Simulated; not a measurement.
# Band edges of AlP (F-43m)

```
Al P
1.0
     0.00000    2.73512    2.73512
     2.73512    0.00000    2.73512
     2.73512    2.73512    0.00000
Al P
1 1
Direct
  0.00000 0.00000 0.00000
  0.75000 0.75000 0.75000
```

The conventional cell has a = 5.470 Å, b = 5.470 Å, c = 5.470 Å, α = 90.00°, β = 90.00°, γ = 90.00°. Al (atom 1) is surrounded by 4 P at 2.37 Å. P (atom 2) is surrounded by 4 Al at 2.37 Å.

Level of theory, where no other is named: PBEsol, all-electron LAPW, scalar-relativistic. k mesh 8×8×8, fixed occupations, basis error target 1 meV/atom. The cell was relaxed by PAW under this functional.

Extrema are searched on a 12×12×12 mesh and refined by Newton steps; masses come from band slopes 0.005 Å⁻¹ away, 1/m* = (1/ħ²) d²E/dk², negative for holes (the finite step makes the lightest masses up to about 3 % heavy). k is in units of the reciprocal vectors.

Q: Where are the band edges, and is the gap direct?

A: The valence maximum lies at Gamma (0.000, 0.000, 0.000) and the conduction minimum at X (0.000, -0.500, -0.500), so the Kohn-Sham gap of 1.452 eV is indirect; the least direct gap on the mesh is 3.147 eV.

Q: What are the electron masses at the edge?

A: The principal masses are 0.243, 0.243, 0.771 mₑ. One valley has a density-of-states mass (m₁m₂m₃)^(1/3) = 0.357; 3 valleys give N^(2/3) times that, 0.742; the direction-averaged conductivity mass 3/Σ(1/mᵢ) is 0.314 mₑ.

Q: Several bands lie at or near the hole edge, or its surface isn't an ellipsoid. What are the masses by direction?

A: 

```csv
direction,branch from the edge,its level at the point (eV from the edge),m*/mₑ
100,1,0.000,-0.543
100,2,0.000,-0.543
100,3,0.000,-0.195
110,1,0.000,-6.71
110,2,0.000,-0.543
110,3,0.000,-0.146
111,1,0.000,-1.4
111,2,0.000,-1.4
111,3,0.000,-0.135
11-2,1,0.000,-1.64
11-2,2,0.000,-0.782
11-2,3,0.000,-0.144
```

Q: Along the Cartesian direction 111 the conduction slope is 0.1211 eV·Å one step out. What is it four steps out, and what does that say?

A: 0.481 eV·Å, 3.971 times the first; a parabola would give 4, so the band is nearly parabolic here.

Q: What electronic dielectric constant and refractive index follow from the same bands (independent particles)?

A: ε∞ = (9.05, 9.05, 9.05), so n ≈ √ε∞ = 3.01 (mean over directions) well under the gap and the normal reflectivity is ((n − 1)/(n + 1))² = 0.251. With the conductivity mass, a hydrogenic donor screened by ε∞ alone would bind by 13.6 eV × m*/ε∞² = 52 meV; static screening by the ions makes it shallower. Local fields, left out here, lower ε∞ by several per cent.

Q: What gap does PAW give in the same cell?

A: 1.452 eV, 0 meV from the LAPW value.

Q: Cells strained by ±0.5 % (all lengths, zz alone, equal engineering shears γ in yz, zx, xy; ions relaxed) give deformation potentials. How do the edge levels move, in eV per unit strain against the centre of the top valence set?

A: 

```json
{"point": "Gamma", "k": "0.00 0.00 0.00", "side": "valence", "bands": "3", "level (eV)": "0.000", "d/dlnV": "0.00", "d/dε_zz": "0.00", "d/dγ": "0.00*", "split/ε_zz": "4.73", "split/γ": "12.57"}
{"point": "Gamma", "k": "0.00 0.00 0.00", "side": "conduction", "bands": "1", "level (eV)": "3.147", "d/dlnV": "-8.36", "d/dε_zz": "-8.36", "d/dγ": "-0.04*", "split/ε_zz": "–", "split/γ": "–"}
{"point": "X", "k": "0.00 -0.50 -0.50", "side": "valence", "bands": "2", "level (eV)": "-2.112", "d/dlnV": "2.06", "d/dε_zz": "-0.27", "d/dγ": "0.00*", "split/ε_zz": "0.08", "split/γ": "12.16"}
{"point": "X", "k": "0.00 -0.50 -0.50", "side": "conduction", "bands": "1", "level (eV)": "1.452", "d/dlnV": "1.93", "d/dε_zz": "0.20", "d/dγ": "0.00*", "split/ε_zz": "–", "split/γ": "–"}
{"point": "X", "k": "-0.50 -0.50 0.00", "side": "valence", "bands": "2", "level (eV)": "-2.112", "d/dlnV": "2.06", "d/dε_zz": "6.71", "d/dγ": "0.00*", "split/ε_zz": "0.00", "split/γ": "12.16"}
{"point": "X", "k": "-0.50 -0.50 0.00", "side": "conduction", "bands": "1", "level (eV)": "1.452", "d/dlnV": "1.93", "d/dε_zz": "5.39", "d/dγ": "0.00*", "split/ε_zz": "–", "split/γ": "–"}
{"point": "L", "k": "0.00 0.50 0.00", "side": "valence", "bands": "2", "level (eV)": "-0.765", "d/dlnV": "0.59", "d/dε_zz": "0.59", "d/dγ": "-2.43", "split/ε_zz": "8.12", "split/γ": "6.48"}
{"point": "L", "k": "0.00 0.50 0.00", "side": "conduction", "bands": "1", "level (eV)": "2.706", "d/dlnV": "-3.70", "d/dε_zz": "-3.70", "d/dγ": "-4.25", "split/ε_zz": "–", "split/γ": "–"}
{"point": "L", "k": "0.50 0.50 0.50", "side": "valence", "bands": "2", "level (eV)": "-0.765", "d/dlnV": "0.59", "d/dε_zz": "0.59", "d/dγ": "7.28", "split/ε_zz": "8.12", "split/γ": "0.00"}
{"point": "L", "k": "0.50 0.50 0.50", "side": "conduction", "bands": "1", "level (eV)": "2.706", "d/dlnV": "-3.70", "d/dε_zz": "-3.70", "d/dγ": "12.75", "split/ε_zz": "–", "split/γ": "–"}
```

For the triplet at Γ the single level moves against the pair by 3bε_zz and by 3√3 d (γ/2), so b = -1.58 eV and d = -4.84 eV.

Sets with another level within 0.15 eV are left out, since it mixes in under strain; the reference set stays in any case. Entries marked * vanish by symmetry to first order; what they show is the residue of the finite step. These cells use a basis error target of 0.5 meV/atom.

Known limits: semilocal gaps are low, and what follows the gap (onsets, screening, light masses) shifts with it; without spin-orbit coupling, bands that meet at the valence top are not the light and heavy holes of experiment; the frozen-core PAW files of the compared runs were fitted under PBE, their cores solved anew for this functional.

Timing: 12 timed runs behind this (inputs of 2 atoms) took 1 to 20 s of wall time each (median 7 s), on one thread of Intel Xeon 6975P-C (Granite Rapids). Of these: PBEsol band structure, 12 s. Launch command: `dft run input.yaml --threads 1 --pin off --max-ram 3072MiB --backend cpu --events-out ev --progress --plain --runs-dir out`. The hosts were shared, and the program was a development build.
